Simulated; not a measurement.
## Ca2HN — 14N nuclear quadrupole resonance

Cell: a computed structure from the Materials Project (it need not be an observed phase), taken as it stands.

Space group Fd-3m:1 (No. 227); a = 10.0882 Å.

| site | Wyckoff | site symmetry | x | y | z |
| --- | --- | --- | --- | --- | --- |
| Ca | 32e | .3m | 0.6130 | 0.8870 | 0.1130 |
| H | 16c | .-3m | 0.6250 | 0.6250 | 0.1250 |
| N | 16d | .-3m | 0.1250 | 0.1250 | 0.6250 |

One atom of each set is listed; the run and its k-mesh use a cell of 16 atoms with edges of 7.13, 7.13, 7.13 Å.

Method: Kohn–Sham DFT, r2SCAN, plane waves and PAW, scalar-relativistic, 500 eV cutoff, Γ-centred 5×5×5 k-points, Fermi–Dirac smearing 0.05 eV.

14N: I = 1, Q = 20.44 mb (year-2017 value). Static lattice, zero field.

Problem. At which frequencies do the 14N NQR lines lie?

Solution. For I = 1 the lines are ν± = (3/4)|C_Q|(1 ± η/3) and ν₀ = |C_Q|η/2.

```csv
site,atoms,V_zz (10²¹ V/m²),C_Q (MHz),η,line frequencies (MHz)
N,4,-1.12,-0.553,0.00,0.415
```

An axis of threefold or higher order runs through N, so V_zz lies along it and η is zero.

Hardware: 1 thread of Arm Neoverse V1 (aarch64; 8 cores open to the job, memory cap 2.5 GiB, no GPU), a shared host with a load of 0.3 a core. Wall time 34 s, CPU time 34 s, peak memory 1.2 GiB.
